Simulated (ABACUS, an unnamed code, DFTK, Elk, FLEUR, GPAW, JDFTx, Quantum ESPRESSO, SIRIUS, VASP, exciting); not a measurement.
HfO2: programs and potentials compared

```
Hf O
1.0
     0.00000    2.55750    2.55750
     2.55750    0.00000    2.55750
     2.55750    2.55750    0.00000
Hf O
1 2
Direct
  0.00000 0.00000 0.00000
  0.75000 0.75000 0.75000
  0.25000 0.25000 0.25000
```

Measurements of this composition are mostly on another form, of space group No. 14.

Alike in all runs: task equation of state; functional PBE; k mesh 9 × 9 × 9; occupations fermi-dirac, width 0.05 eV; no spin polarisation; no spin-orbit coupling.

```tsv
program and potentials	plane-wave cutoff (eV)	notes	equilibrium volume (Å³/atom)	bulk modulus (GPa)
exciting, all-electron LAPW+lo, shipped species files, valence relativity iora*	-	-	11.04	245.6
GPAW, GPAW PAW data sets (gpaw-data 1.2.1)	800	-	11.03	252.3
unnamed code, unnamed-code PAW (earlier soft set)	420	-	11.04	245.8
unnamed code, all-electron LAPW, scalar-relativistic	-	-	11.04	246.1
Quantum ESPRESSO, SSSP 1.3 efficiency PBE	816	-	10.97	247.1
DFTK, PseudoDojo SR PBE 0.4.1 standard (PBE)	1143	-	10.93	247.4
FLEUR, all-electron, FLAPW	-	-	11.03	245.8
VASP, PBE PAW files Hf_pv, O, 520 eV	520	-	10.89	251.6
JDFTx, PseudoDojo-SR-PBE-0.5-standard	1143	-	10.93	247.3
SIRIUS, PseudoDojo 0.4.1 PBE standard (scalar relativistic)	1152	-	10.93	247.8
ABACUS, PseudoDojo NC SR 0.4.1 PBE standard, plane waves	1143	-	10.93	247.8
Elk, all-electron APW+lo, large basis	-	-	11.03	245.3
```

The equilibrium volume spans 10.89 (VASP, PBE PAW files Hf_pv, O, 520 eV) to 11.04 Å³/atom (unnamed code, unnamed-code PAW (earlier soft set)), with all-electron results at 11.03 to 11.04. The bulk modulus spans 245.3 (Elk, all-electron APW+lo, large basis) to 252.3 GPa (GPAW, GPAW PAW data sets (gpaw-data 1.2.1)), with all-electron results at 245.3 to 246.1.

Differences between rows come from potentials, basis sets and numerical settings, since the functional is the same but for its coding. Runs on potential files found faulty are left out.

The choice of potential matters more here than the program. The four codes using PseudoDojo potentials all give 10.93 Å³/atom, with bulk moduli of 247.3 to 247.8 GPa, so their shared contraction relative to the all-electron volumes probably originates in the Hf or O potential. A likely source is the treatment of the Hf semicore and filled 4f shells, whose overlap with the oxygen shell contributes to the short-range repulsion.

Smaller volumes broadly accompany higher stiffness, as expected when that repulsion steepens on compression. GPAW clearly breaks this pattern: it reproduces the all-electron volume yet gives the largest modulus, so matching the equilibrium volume does not guarantee the right curvature.

The high stiffness itself fits fluorite-type HfO2, in which strong electrostatic attraction between formally d⁰ Hf(IV) and oxide ions is reinforced by O 2p–Hf 5d covalency. The close all-electron agreement supports the numerical reliability of the PBE equation of state, but not the stability of this cubic form against other polymorphs.

Time and hardware: 9 of the runs behind this (inputs of 3 atoms), on various Arm Neoverse and Intel Xeon processors. Among them: PBE equation of state in the unnamed code (2 runs), 9.4 to 65 s each on 1 to 2 threads. Each time covers all that its run computed. The hosts were shared with other jobs. The unnamed code was a development build. Quantum ESPRESSO was version 7.5.
